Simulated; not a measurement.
The system is NbB2.

```
CELL_PARAMETERS angstrom
3.08600 0.00000 0.00000
-1.54300 2.67255 0.00000
0.00000 0.00000 3.30600
ATOMIC_POSITIONS crystal
Nb 0.00000 0.00000 0.00000
B 0.66667 0.33333 0.50000
B 0.33333 0.66667 0.50000
```

Base run:

* Program: an electronic-structure code
* Functional: PBEsol
* Potentials or basis: built-in PAW
* Cutoff: 420 eV (not typed: the program's choice for these potentials)
* k mesh: 10 × 10 × 8
* Occupations: fermi-dirac, width 0.05 eV
* Spin: no spin polarisation

Its results: band gap on the k mesh none (metal or under the smearing width); pressure 0.5 GPa.

Problem. After a change of settings the same cell gave: band gap on the k mesh none (metal or under the smearing width); pressure -5.0 GPa. Which change was it?
A. functional from PBEsol to LDA
B. functional from PBEsol to RPBE
C. k mesh from 10 × 10 × 8 to 7 × 7 × 6; spin from no spin polarisation to spin-orbit coupling, no magnetisation; potential files from those of the base run to others of the same set

Solution. A.

LDA binds more tightly than PBEsol, so the same cell stands under less pressure.

Caveats: the PAW data sets come from PBE, with cores solved anew for the run's functional, which leaves a small shift of forces and pressure.

Runs at the PBE level aren't shown here.

Wall-clock times with 3 atoms in the input: PBEsol band structure, 1.2 s; LDA band structure, 1.2 s; RPBE band structure, 1.2 s; PBEsol band structure with spin-orbit coupling, 5.8 s. They ran on 2 threads of Intel Xeon Platinum 8375C (Ice Lake). The times give a sense of scale, and aren't a controlled comparison. The hosts were shared with other jobs. The program was a development build.
